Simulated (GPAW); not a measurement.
The system is BiO.

```
CELL_PARAMETERS angstrom
1.99990 1.15464 3.12233
-1.99990 1.15464 3.12233
0.00000 -2.30928 3.12233
ATOMIC_POSITIONS crystal
Bi 0.00727 0.00727 0.00727
O 0.26773 0.26773 0.26773
```

The cell comes from a database or a generator and needn't be the stable form of this composition.

| Item | Value |
| --- | --- |
| Program | GPAW 26.7.0 |
| Task | relaxation of cell and atoms |
| Functional | PBEsol |
| Dispersion | D3 |
| Potentials or basis | PAW data sets generated in the run's folder for this functional |
| Cutoff | 800 eV |
| Basis | pw |
| k mesh | 6 × 6 × 6 |
| Occupations | fermi-dirac, width 0.05 eV |
| Spin | no spin polarisation |

At the start: pressure -3.7 GPa; volume 21.63 Å³/atom.

Q: How do energy, volume and symmetry change on relaxing?

A: Over 6 steps the energy falls by 12.0 meV/atom and the volume is 20.66 Å³/atom (-4.5 %); space group R3m (No. 160, to 0.05 Å).

The path:
| step | energy change (eV) | largest force (eV/Å) | pressure (GPa) | volume (Å³) |
| --- | --- | --- | --- | --- |
| 1 | 0.0000 | 0.0645 | -3.72 | 43.26 |
| 2 | -0.0096 | 0.0577 | -2.94 | 42.80 |
| 3 | -0.0238 | 0.0245 | 0.22 | 41.17 |
| 4 | -0.0239 | 0.0248 | 0.01 | 41.27 |
| 5 | -0.0239 | 0.0223 | -0.02 | 41.29 |
| 6 | -0.0241 | 0.0058 | -0.08 | 41.32 |

Final structure:
```cif
data_structure
_symmetry_space_group_name_H-M 'P 1'
_symmetry_Int_Tables_number 1
_cell_length_a 3.8209
_cell_length_b 3.8209
_cell_length_c 3.8209
_cell_angle_alpha 62.125
_cell_angle_beta 62.125
_cell_angle_gamma 62.125
_cell_volume 41.32
loop_
_atom_site_label
_atom_site_type_symbol
_atom_site_fract_x
_atom_site_fract_y
_atom_site_fract_z
_atom_site_occupancy
Bi1 Bi 0.00814 0.00814 0.00814 1
O1 O 0.26686 0.26686 0.26686 1
```

Caveat: the real-space grid changes only in steps as the cell moves; an odd number of electrons without spin polarisation forces a metal; a magnetic or distorted state may lie lower; pairwise dispersion overbinds metals, which lowers pressure and volume.

Cost: the PBEsol+D3 cell relaxation behind this (2 atoms in its input) needed 1.8 min on one thread of Arm Neoverse V2. The host was shared with other jobs, which can slow a run.
